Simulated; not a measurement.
# TeRh (P6_3/mmc): convergence with wavefunction cutoff

Aim: find how far wavefunction cutoff must go before the results for TeRh settle, at r2SCAN. This setting moves, with any that are tied to it; all else stays.

Program: an electronic-structure code. These are calculated values, not measurements. Logs are shortened: lines on timing, memory, paths and dates and some standing lists are left out, and cuts for length are marked.

## 1. Starting point

Symmetry: P6_3/mmc, No. 194, hexagonal system. Conventional cell: a = 3.990 Å, b = 3.990 Å, c = 5.660 Å, α = 90.00°, β = 90.00°, γ = 120.00°. Te (site symmetry -6m2) has 6 Rh at 2.70 Å as nearest neighbours. Around Rh (site symmetry -3m) lie 6 Te at 2.70 Å and 2 Rh at 2.83 Å.

## 2. With wavefunction cutoff 200 eV

Input file input.yaml:

```yaml
crystal:
  lattice:
    - [3.99, 0.0, 0.0]
    - [-1.995, 3.4554413611, 0.0]
    - [0.0, 0.0, 5.66]
  atoms:
    - { symbol: Te, position: [0.6666666667, 0.3333333333, 0.75] }
    - { symbol: Te, position: [0.3333333333, 0.6666666667, 0.25] }
    - { symbol: Rh, position: [0.0, 0.0, 0.5] }
    - { symbol: Rh, position: [0.0, 0.0, 0.0] }
hamiltonian:
  xc: r2scan
  pseudopotentials: { kind: paw_fr }
magnetization:
  noncollinear: true
  spin_orbit: true
kpoints:
  mp_grid: { grid: [7, 7, 4] }
scf:
  occupations: { method: gaussian, width: 0.1 }
output:
  forces: true
  stress: true
  eigenvalues: true
basis:
  ecutwfc: "200 eV"
```

Potentials or basis: built-in PAW.

The run is started by

```sh
$ dft run input.yaml --threads 2 --pin off --max-ram 5632MiB --backend cpu --events-out ev --progress --plain --runs-dir out
```

It took 9.3 s on 2 threads of Arm Neoverse V2, shared host; peak memory 0.54 GiB.

Results:

- Free energy: -26748.0452 eV
- Pressure: -0.9 GPa
- Band gap on the k mesh: none (metal or under the smearing width)

## 3. With wavefunction cutoff 250 eV

Changes to input.yaml since step 2:

```diff
@@ -25,2 +25,2 @@
 basis:
-  ecutwfc: "200 eV"
+  ecutwfc: "250 eV"
```

Potentials or basis: built-in PAW.

The run is started by

```sh
$ dft run input.yaml --threads 2 --pin off --max-ram 5632MiB --backend cpu --events-out ev --progress --plain --runs-dir out
```

It took 13 s on 2 threads of Arm Neoverse V2, shared host; peak memory 0.6 GiB.

What came out:

```
Free energy            : -26779.9348 eV
Pressure               : 4.5 GPa
Band gap on the k mesh : none (metal or under the smearing width)
```

## 4. With wavefunction cutoff 300 eV

Changes to input.yaml since step 3:

```diff
@@ -25,2 +25,2 @@
 basis:
-  ecutwfc: "250 eV"
+  ecutwfc: "300 eV"
```

The run is started by

```sh
$ dft run input.yaml --threads 2 --pin off --max-ram 5632MiB --backend cpu --events-out ev --progress --plain --runs-dir out
```

It took 15 s on 2 threads of Arm Neoverse V2, shared host; peak memory 0.65 GiB.

Results:

```yaml
Free_energy: -26784.5052 eV
Pressure: 3.9 GPa
Band_gap_on_the_k_mesh: none (metal or under the smearing width)
```

## 5. With wavefunction cutoff 350 eV

Changes to input.yaml since step 4:

```diff
@@ -25,2 +25,2 @@
 basis:
-  ecutwfc: "300 eV"
+  ecutwfc: "350 eV"
```

The run is started by

```sh
$ dft run input.yaml --threads 2 --pin off --max-ram 5632MiB --backend cpu --events-out ev --progress --plain --runs-dir out
```

It took 21 s on 2 threads of Arm Neoverse V2, shared host; peak memory 0.71 GiB.

What came out:

- Free energy: -26784.9648 eV
- Pressure: 3.6 GPa
- Band gap on the k mesh: none (metal or under the smearing width)

## 6. With wavefunction cutoff 400 eV

Changes to input.yaml since step 5:

```diff
@@ -25,2 +25,2 @@
 basis:
-  ecutwfc: "350 eV"
+  ecutwfc: "400 eV"
```

Potentials or basis: built-in PAW.

The run is started by

```sh
$ dft run input.yaml --threads 2 --pin off --max-ram 5632MiB --backend cpu --events-out ev --progress --plain --runs-dir out
```

Run time: 24 s. Hardware: 2 threads of Arm Neoverse V2, shared host; peak memory 0.78 GiB.

The run converged. Its results:

```
Free energy            : -26784.9933 eV
Pressure               : 3.5 GPa
Band gap on the k mesh : none (metal or under the smearing width)
```

## 7. With wavefunction cutoff 450 eV

Changes to input.yaml since step 6:

```diff
@@ -25,2 +25,2 @@
 basis:
-  ecutwfc: "400 eV"
+  ecutwfc: "450 eV"
```

The run is started by

```sh
$ dft run input.yaml --threads 2 --pin off --max-ram 5632MiB --backend cpu --events-out ev --progress --plain --runs-dir out
```

It took 27 s on 2 threads of Arm Neoverse V2, shared host; peak memory 0.84 GiB.

The run converged. Its results:

```
Free energy            : -26785.0001 eV
Pressure               : 3.5 GPa
Band gap on the k mesh : none (metal or under the smearing width)
```

## 8. With wavefunction cutoff 500 eV

Changes to input.yaml since step 7:

```diff
@@ -25,2 +25,2 @@
 basis:
-  ecutwfc: "450 eV"
+  ecutwfc: "500 eV"
```

The run is started by

```sh
$ dft run input.yaml --threads 2 --pin off --max-ram 5632MiB --backend cpu --events-out ev --progress --plain --runs-dir out
```

Run time: 34 s. Hardware: 2 threads of Arm Neoverse V2, shared host; peak memory 0.92 GiB.

It converged, with:

```yaml
Free_energy: -26785.0040 eV
Pressure: 3.5 GPa
Band_gap_on_the_k_mesh: none (metal or under the smearing width)
```

## 9. With wavefunction cutoff 600 eV

Changes to input.yaml since step 8:

```diff
@@ -25,2 +25,2 @@
 basis:
-  ecutwfc: "500 eV"
+  ecutwfc: "600 eV"
```

Potentials or basis: built-in PAW.

The run is started by

```sh
$ dft run input.yaml --threads 2 --pin off --max-ram 5632MiB --backend cpu --events-out ev --progress --plain --runs-dir out
```

Wall time 41 s (2 threads of Arm Neoverse V2, shared host); peak memory 1.1 GiB.

Results (log left out):

- Free energy: -26785.0062 eV
- Pressure: 3.5 GPa
- Band gap on the k mesh: none (metal or under the smearing width)

## 10. With wavefunction cutoff 800 eV

Changes to input.yaml since step 9:

```diff
@@ -25,2 +25,2 @@
 basis:
-  ecutwfc: "600 eV"
+  ecutwfc: "800 eV"
```

Potentials or basis: built-in PAW.

The run is started by

```sh
$ dft run input.yaml --threads 2 --pin off --max-ram 5632MiB --backend cpu --events-out ev --progress --plain --runs-dir out
```

Log:

```text
Warning: RAYON_NUM_THREADS=2 ignored (pool sized by the plan → 2); use --threads N
Engine: dft, aarch64-unknown-linux-gnu
Pseudopotentials: kind: paw_fr
Pseudopotential: Te, paw_fr, valence charge 16, recommended cutoff 500 eV (meta_gga), Te.paw#standard-fr
Pseudopotential: Rh, paw_fr, valence charge 17, recommended cutoff 500 eV (meta_gga), Rh.paw#standard-fr
Functional definition: r2SCAN
  parameter k0 = 0.174
  parameter k1 = 0.065
  parameter a1 = 4.9479
  exchange = r2scan_x(k0 = k0, k1 = k1, a1 = a1)
  correlation = r2scan_c
non-collinear run that drives no moment, with spin-orbit: no starting moment large enough to seed its density (crystal.atoms[].spin), no starting occupations that ask for one, no magnetisation constraint and no magnetic field, so the semilocal B_xc is pinned to zero
Crystal: 4 atoms, lattice volume = 78.036 Å³
Basis set: ecut = 800 eV, 4017 PW (Γ), exchange–correlation on 160×160×216 points (64 copies of the dense FFT grid, shifted against one another)
Bands: 80, of which v1, the nominal top of the filled ones, is band 66 counted from 1 (65 counted from 0)
Symmetry: 24 space group operations + 24 with time reversal
Magnetic group: BNS 194.264 (UNI 1494), of the structure as read, at distance tolerance 4.3e-5 Å
k-points: 24 of 196
Projection manifold: j_resolved (fully-relativistic pseudo-atomic orbitals)
Non-local potential: Te, projectors of the file, l = 0: 2, l = 1: 4, l = 2: 4, l = 3: 4
Non-local potential: Rh, projectors of the file, l = 0: 3, l = 1: 4, l = 2: 4, l = 3: 2
[... 28 lines left out ...]
  site 1: m = (+0.0000, +0.0000, +0.0000) μB, |m| = 0.0000 μB  (R = 1.12 Å)
  site 2: m = (+0.0000, +0.0000, +0.0000) μB, |m| = 0.0000 μB  (R = 1.12 Å)
  site 3: m = (+0.0000, +0.0000, +0.0000) μB, |m| = 0.0000 μB  (R = 1.12 Å)
Free energy (F): -26785.008846 eV
Harris-Foulkes:  -26785.008846 eV  (|F-HF|=7.06e-9)
Internal energy: -26784.999578 eV  (E = F + TS)
E sigma→0 (E₀):  -26785.004212 eV
Entropy (-TS):   -0.009268 eV (-2.317 meV/atom)
Fermi energy:    16.689283 eV
--- Per-component energies (eV) ---
  E_band       = -714.739702
  E_kinetic    = 1519.608215
  E_local      = -5805.938675  (includes V_loc(G=0)·N_el)
  E_nonlocal   = 96.383965
  E_hartree    = 2808.121113
  E_xc         = -666.523611
  E_vxc        = -855.527492  (∫ρ·V_xc dr)
  E_paw        = -16550.850020  (= ΣΔE_a)
  E_vpaw       = -1341.881089  (= ΣTr[D̂ρ^β])
  E_aug_tail   = 0.000076  (compensation charges beyond the density's cutoff)
  E_vtau       = 56.378352  (kinetic-family band-sum trace: ∫τ·v_τ [+ j·A + Jᵃ·Aᵃ] dr)
  E_ewald      = -8185.655669
  E_core_change = -0.144973  (= ΣΔE_core)
  E_smearing   = -0.009268  (= −TS)
  E_closure    = 0.000000  (closes the sum)
  Σ components = -26785.008846   (vs F -26785.008846, Δ=0.00e0)
--- Forces (eV/Å), atoms counted from 1 ---
  atom   1  Te     0.00000000    -0.00000000     0.00000000
  atom   2  Te     0.00000000     0.00000000    -0.00000000
  atom   3  Rh     0.00000000     0.00000000     0.00000000
  atom   4  Rh    -0.00000000     0.00000000     0.00000000
  max |Σ_I F_I| component: 1.16e-18 eV/Å
--- Stress (GPa, compression-positive) ---
        3.231381       0.000000       0.000000
        0.000000       3.231381       0.000000
        0.000000       0.000000       4.110993
  P = ⅓ Tr σ = 3.5246 GPa (35.246 kbar)
--- Band table (eV; the first three rows and the last of 24) ---
  k-point 0: bands = ["-63.9475", "-63.9475", "-63.9254", "-63.9254", "-33.7823", "-33.7823", "-33.7239", "-33.7239", "-30.0348", "-30.0348", "-29.9285", "-29.9285", "-29.8980", "-29.8980", "-29.8584", "-29.8584", "-23.0085", "-23.0085", "-23.0071", "-23.0071", "-22.9973", "-22.9973", "-22.9967", "-22.9967", "-21.5490", "-21.5490", "-21.5415", "-21.5415", "-21.5415", "-21.5415", "-21.5358", "-21.5358", "-21.5332", "-21.5332", "-21.5305", "-21.5305", "1.9903", "1.9903", "4.7548", "4.7548", "9.1835", "9.1835", "10.7419", "10.7419", "10.9399", "10.9399", "12.2706", "12.2706", "13.2076", "13.2076", "13.2315", "13.2315", "13.7333", "13.7333", "13.9636", "13.9636", "14.9932", "14.9932", "15.1422", "15.1422", "15.2928", "15.2928", "15.8764", "15.8764", "17.1231", "17.1231", "17.5228", "17.5228", "19.5580", "19.5580", "19.7141", "19.7141", "19.9376", "19.9376", "21.9678", "21.9678", "22.3762", "22.3762", "22.5482", "22.5482"]
  k-point 1: bands = ["-63.9443", "-63.9443", "-63.9287", "-63.9287", "-33.7733", "-33.7733", "-33.7320", "-33.7320", "-30.0099", "-30.0099", "-29.9240", "-29.9240", "-29.9024", "-29.9024", "-29.8852", "-29.8852", "-23.0068", "-23.0068", "-23.0057", "-23.0057", "-22.9988", "-22.9988", "-22.9984", "-22.9984", "-21.5463", "-21.5463", "-21.5408", "-21.5408", "-21.5405", "-21.5405", "-21.5363", "-21.5363", "-21.5342", "-21.5342", "-21.5332", "-21.5332", "2.2603", "2.2603", "4.0945", "4.0945", "10.1554", "10.1554", "11.0243", "11.0243", "11.1991", "11.1991", "12.4650", "12.4650", "12.9238", "12.9238", "12.9870", "12.9870", "13.4278", "13.4278", "13.4556", "13.4556", "14.5735", "14.5735", "14.6495", "14.6495", "15.8081", "15.8081", "16.5152", "16.5152", "16.7353", "16.7353", "17.0919", "17.0919", "19.3302", "19.3302", "19.6094", "19.6094", "20.4480", "20.4480", "22.7181", "22.7181", "22.8738", "22.8738", "22.8985", "22.8985"]
  k-point 2: bands = ["-63.9365", "-63.9365", "-63.9365", "-63.9365", "-33.7523", "-33.7523", "-33.7523", "-33.7523", "-29.9485", "-29.9485", "-29.9485", "-29.9485", "-29.9133", "-29.9133", "-29.9133", "-29.9133", "-23.0026", "-23.0026", "-23.0026", "-23.0026", "-23.0022", "-23.0022", "-23.0022", "-23.0022", "-21.5398", "-21.5398", "-21.5398", "-21.5398", "-21.5396", "-21.5396", "-21.5396", "-21.5396", "-21.5364", "-21.5364", "-21.5364", "-21.5364", "3.0259", "3.0259", "3.0259", "3.0259", "11.6695", "11.6695", "11.6695", "11.6695", "11.9398", "11.9398", "11.9398", "11.9398", "12.0397", "12.0397", "12.0397", "12.0397", "13.9489", "13.9489", "13.9489", "13.9489", "13.9664", "13.9664", "13.9664", "13.9664", "15.2977", "15.2977", "15.2977", "15.2977", "18.2090", "18.2090", "18.2090", "18.2090", "18.5946", "18.5946", "18.5946", "18.5946", "22.0568", "22.0568", "22.0568", "22.0568", "23.5787", "23.5787", "23.5787", "23.5787"]
  k-point 23: bands = ["-63.9362", "-63.9362", "-63.9362", "-63.9362", "-33.7547", "-33.7547", "-33.7540", "-33.7540", "-29.9505", "-29.9505", "-29.9496", "-29.9496", "-29.9194", "-29.9194", "-29.9169", "-29.9169", "-23.0031", "-23.0031", "-23.0030", "-23.0030", "-23.0003", "-23.0003", "-22.9996", "-22.9996", "-21.5432", "-21.5432", "-21.5408", "-21.5408", "-21.5367", "-21.5367", "-21.5358", "-21.5358", "-21.5340", "-21.5340", "-21.5325", "-21.5325", "4.0549", "4.0549", "4.0782", "4.0782", "10.0264", "10.0264", "10.1170", "10.1170", "11.0748", "11.0748", "11.3048", "11.3048", "12.1268", "12.1268", "12.1867", "12.1867", "13.9448", "13.9448", "13.9597", "13.9597", "14.3024", "14.3024", "14.4068", "14.4068", "14.9927", "14.9927", "15.0222", "15.0222", "15.7069", "15.7069", "15.7521", "15.7521", "19.4266", "19.4266", "19.5585", "19.5585", "22.4522", "22.4522", "22.4866", "22.4866", "23.4285", "23.4285", "23.5773", "23.5773"]
```

Wall time 59 s (2 threads of Arm Neoverse V2, shared host); peak memory 1.4 GiB.

What came out:

* Free energy: -26785.0088 eV
* Pressure: 3.5 GPa
* Band gap on the k mesh: none (metal or under the smearing width)

## 11. The series at a glance

```tsv
wavefunction cutoff	energy less the tightest run, at zero smearing (meV/atom)	pressure (GPa)	SCF cycles	CPU time (s)	peak memory (GiB)
200 eV	9240.91	-0.91	9	18	0.54
250 eV	1268.48	4.48	9	25	0.6
300 eV	125.90	3.89	9	29	0.65
350 eV	11.01	3.57	9	41	0.71
400 eV	3.88	3.55	9	48	0.78
450 eV	2.18	3.54	9	53	0.84
500 eV	1.21	3.53	9	67	0.92
600 eV	0.67	3.53	9	81	1.1
800 eV	0.00	3.52	9	120	1.4
```

Against the tightest run, the energy stays within 1 meV/atom from 600 eV on; the pressure stays within 0.1 GPa from 350 eV on. The tightest run that finished is the yardstick and may itself not be fully converged.

Caveats: the PAW data sets come from PBE, with cores solved anew for the run's functional, which leaves a small shift of forces and pressure.
